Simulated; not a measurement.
**BPO4: which input changes reach the field gradients?**

Cell: a computed structure from the Materials Project (it need not be an observed phase), taken as it stands.

Space group P3_121 (No. 152); a = 4.4610, c = 9.9120 Å, γ = 120.00°.

| site | Wyckoff | site symmetry | x | y | z |
| --- | --- | --- | --- | --- | --- |
| B | 3a | .2. | 0.4656 | 0.0000 | 0.3333 |
| P | 3b | .2. | 0.4648 | 0.0000 | 0.8333 |
| O7 | 6c | 1 | 0.7285 | 0.1355 | 0.7189 |
| O8 | 6c | 1 | 0.2820 | 0.4054 | 0.1098 |

One atom of each set is listed.

Reference run. Method: Kohn–Sham DFT, PBE, plane waves and PAW, scalar-relativistic, 420 eV cutoff, Γ-centred 5×5×2 k-points, Fermi–Dirac smearing 0.02 eV.

It gives V_zz (10²¹ V/m²) O8 13.02 (η 0.27), P 1.49 (η 0.58), B 0.14 (η 0.82), among others. Each of these runs changes the input as listed (caps on SCF iterations aside):

A. basis.ecutwfc: not typed → 800 eV
B. kpoints.mp_grid.shift: not typed → [0.5, 0.5, 0.5]; scf.eigensolver.kind: not typed → davidson; scf.occupations.width: 0.02 → not typed; scf.occupations.method: fermi_dirac → tetrahedron_uncorrected

Question: Which of these changes matter for the gradients?

Answer: 

```tsv
run	O8 V_zz (η)	P V_zz (η)	B V_zz (η)	largest change of a gradient tensor, all atoms	note
A	13.05 (0.27)	1.49 (0.58)	0.14 (0.80)	0.03	converged
B	13.02 (0.27)	1.49 (0.58)	0.14 (0.82)	0.00	converged; the mesh lowers the symmetry
```

Run A moves them most, on O7 (V_zz from 12.92 to 12.95).

On the reference run: At this cell the PBE pressure is 10 GPa, so with PBE the cell would grow if it were relaxed. The entry's cell may itself be off. The largest force is 0.7 eV/Å, so the atoms aren't at the calculated equilibrium and relaxing them would move these values.

Run times: 3 timed runs behind this (inputs of 18 atoms) needed 37 to 77 s of wall time each, on one thread of Arm Neoverse N1. Launch command: `dft run input.yaml --threads 1 --pin off --max-ram 2560MiB --backend cpu --events-out ev --progress --plain --runs-dir out`. The hosts were shared with other jobs. The program was a development build.
